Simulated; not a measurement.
The system is NbRu.

```
Ru Nb
1.0
     3.00000    0.00000    0.00000
     0.00000    3.00000    0.00000
     0.00000    0.00000    3.38000
Ru Nb
1 1
Cartesian
  1.5000 1.5000 1.6900
  0.0000 0.0000 0.0000
```

Base run:

| Item | Value |
| --- | --- |
| Program | unnamed code |
| Functional | PBEsol |
| Potentials or basis | all-electron LAPW, inner shells corrected to Dirac's equation |
| Cutoff | 256 eV |
| Density cutoff | 1024 eV |
| Basis error allowed | 0.001 eV/atom |
| k mesh | 9 × 9 × 8 |
| Occupations | fermi-dirac, width 0.05 eV |
| Spin | no spin polarisation |

Its results: pressure 4.6 GPa.

Task: After a change of settings the same cell gave: pressure 8.3 GPa. Which change was it?
A. potentials or basis from all-electron LAPW, inner shells corrected to Dirac's equation to all-electron LAPW, scalar-relativistic; k mesh from 9 × 9 × 8 to 7 × 7 × 6
B. potentials or basis from all-electron LAPW, inner shells corrected to Dirac's equation to all-electron LAPW, non-relativistic
C. potentials or basis from all-electron LAPW, inner shells corrected to Dirac's equation to all-electron LAPW, scalar-relativistic
D. functional from PBEsol to LDA; potentials or basis from all-electron LAPW, inner shells corrected to Dirac's equation to all-electron LAPW, scalar-relativistic

Result: B.

Caveats: relativity is left out, which matters for the heavier elements (some runs).

Not every run made on this cell is shown here.

Wall time of the runs with 2 atoms in the input: PBEsol band structure (5 runs), 6.7 to 28 s each; LDA band structure, 64 s. They ran on one thread of various AMD EPYC, Arm Neoverse and Intel Xeon processors. Launch command: `dft run input.yaml --threads 1 --pin off --max-ram 3072MiB --backend cpu --events-out ev --progress --plain --runs-dir out`. Each time covers all that its run computed. The hosts were shared with other jobs. The program was a development build.
